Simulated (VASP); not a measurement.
The system is AlAs.

```
As Al
1.0
     0.00000    2.83040    2.83040
     2.83040    0.00000    2.83040
     2.83040    2.83040    0.00000
As Al
1 1
Cartesian
  4.2456 4.2456 4.2456
  0.0000 0.0000 0.0000
```

Base run:

| Item | Value |
| --- | --- |
| Program | VASP 6.6.1 |
| Functional | TB-mBJ |
| Potentials or basis | VASP PAW PBE potentials, release 64 (As, Al) |
| Cutoff | 520 eV |
| k mesh | 8 × 8 × 8 |
| Occupations | gaussian, width 0.02 eV |
| Spin | no spin polarisation |

Its results: band gap on the k mesh 2.16 eV, indirect (least direct gap 2.97 eV).

Q: The run is repeated on the same cell with these changes: functional from TB-mBJ to r2SCAN. What comes out?

A: Band gap on the k mesh 1.79 eV, indirect (least direct gap 2.71 eV).

Wall times with 2 atoms in the input: TB-mBJ band structure, 65 s; r2SCAN band structure, 1.9 min. They ran on one MPI rank of AMD EPYC 9R45 (Zen 5). Each time covers all that its run computed. The hosts were shared with other jobs.
